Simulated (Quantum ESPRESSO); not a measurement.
The system is Ta2CS2.

```xyz
5
Lattice="3.2868 0.0000 0.0000 -1.6434 2.8464 0.0000 0.0000 0.0000 8.8237" Properties=species:S:1:pos:R:3 pbc="T T T"
Ta    0.0000    1.8976    1.1839
Ta    1.6434    0.9488    7.6398
S     1.6434    0.9488    2.7872
S     0.0000    1.8976    6.0365
C     0.0000    0.0000    0.0000
```

The cell comes from a database or a generator and needn't be the stable form of this composition.

| Quantity | Value |
| --- | --- |
| Program | Quantum ESPRESSO 7.5 |
| Task | single point |
| Functional | PBE |
| Potentials or basis | SSSP 1.3 efficiency PBE |
| Cutoff | 748 eV |
| Density cutoff | 5987 eV |
| k mesh | 9 × 9 × 3 |
| Occupations | fermi-dirac, width 0.05 eV |
| Spin | no spin polarisation |

On this cell: pressure 1.5 GPa; largest force 0.260 eV/Å; band gap on the k mesh none (metal or under the smearing width).

The same run follows on a disturbed copy (atoms moved at random, drawn with an rms of 0.05 Å):

```
Ta S C
1.0
     3.28676    0.00000    0.00000
    -1.64338    2.84642    0.00000
     0.00000    0.00000    8.82369
Ta S C
2 2 1
Cartesian
  0.0162 1.8908 1.1679
  1.6313 0.9428 7.6908
  1.6821 0.9546 2.7815
  0.0019 1.8561 6.0243
  -0.0291 -0.0573 -0.0459
```

Q: What changes?

A: The energy (extrapolated to zero smearing) moves by +18.7 meV/atom; pressure 2.1 GPa; largest force 1.711 eV/Å; band gap on the k mesh none (metal or under the smearing width).

Forces in eV/Å, atoms in the order of the input:
```
Ta  -0.212 -0.249  0.346
Ta  -0.039 -0.541 -1.623
S   -0.205 -0.134  0.076
S   -0.082  0.104  0.362
C    0.538  0.820  0.839
```

Stress tensor (GPa, compression positive):
```
 1.37  0.15 -1.07
 0.15  1.33 -0.70
-1.07 -0.70  3.63
```

Caveats: this functional lacks dispersion, which binds the layers, so the pressure and a relaxed spacing across them are unreliable (some runs).

Time and hardware: of two timed runs behind this (PBE single point; inputs of 5 atoms), the shorter took 1.8 min of wall time and the longer 5.5 min, on one thread of Arm Neoverse V1. Launch command: `OMP_NUM_THREADS=1 pw.x -in pw.in > pw.out`. The hosts were shared with other jobs, which can slow a run.
